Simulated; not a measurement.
Write the native input for the program that does the following.

* Task: relaxation of cell and atoms
* Functional: PBEsol
* Potentials or basis: all-electron LAPW, scalar-relativistic
* Basis error allowed: 0.001 eV/atom
* k mesh: 8 × 8 × 8
* Occupations: fermi-dirac, width 0.05 eV
* Spin: no spin polarisation
* Target pressure: 30 GPa

SnSe:

```xyz
2
Lattice="0.0000 3.0100 3.0100 3.0100 0.0000 3.0100 3.0100 3.0100 0.0000" Properties=species:S:1:pos:R:3 pbc="T T T"
Sn    0.0000    0.0000    0.0000
Se    3.0100    3.0100    3.0100
```

Measurements of this composition are mostly on another form, of space group No. 62.

The input as run:

input.yaml

```yaml
crystal:
  lattice:
    - [0.0, 3.01, 3.01]
    - [3.01, 0.0, 3.01]
    - [3.01, 3.01, 0.0]
  atoms:
    - { symbol: Sn, position: [0.0, 0.0, 0.0] }
    - { symbol: Se, position: [0.5, 0.5, 0.5] }
kpoints:
  mp_grid: { grid: [8, 8, 8] }
scf:
  occupations: { method: fermi_dirac, width: 0.05 }
hamiltonian:
  xc: pbesol
  pseudopotentials: { kind: all_electron, lapw: { basis_error: 0.001 } }
output:
  forces: true
  stress: true
relax:
  f_tol: 0.005
  max_steps: 60
  cell: { p_target: 30 }
```

Potentials or basis: all-electron LAPW, scalar-relativistic.

Run with:

```bash
$ dft run input.yaml --threads 1 --pin off --max-ram 3072MiB --backend cpu --events-out ev --progress --plain --runs-dir out
```

It gave:

| Item | Value |
| --- | --- |
| Relaxed volume | 19.69 Å³/atom |
| Relaxed cell | a = 3.819 Å, b = 3.819 Å, c = 3.819 Å, α = 60.00°, β = 60.00°, γ = 60.00° |
| Space group after relaxing (to 0.05 Å) | Fm-3m (No. 225) |
| Energy change on relaxing (the enthalpy is what falls) | +474.8 meV/atom |
| Ionic steps | 6 |
| Pressure after relaxing | 30.0 GPa |

Caveat: the volume moved by over 15 %.

It took 30 s on 1 thread of Arm Neoverse V1, with other jobs on the host, peak memory 0.3 GiB.
